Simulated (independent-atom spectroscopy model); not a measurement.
Simulated microprobe data: single-scattering Monte Carlo (8000 tracks, Dirac elastic cross sections, Joy-Luo stopping), k-ratios against notional pure-element standards, absorption on the way out, no fluorescence or Coster-Kronig feeding. H to Be give no line.

Q: At 5 keV and take-off angle 52.5° a compound of density 5.381 g/cm³ gives the k-ratios Zr Lα 0.805, Al Kα 0.184. It holds only these elements. What is its simplest formula?

A: The composition follows by iterating the matrix correction: Zr₅Al₃, with mass fractions Zr 84.9 %, Al 15.1 %. The matrix corrections, mass fraction over k-ratio, are Zr 1.06, Al 0.82; the escaping fractions of the generated X-rays are Zr 0.97, Al 0.95.

Run: 0.23 s of CPU time on 1 thread of Intel(R) Xeon(R) Processor @ 2.60GHz (shared host), peak memory 0.87 GiB. The time includes the standards where they had not yet been cached.
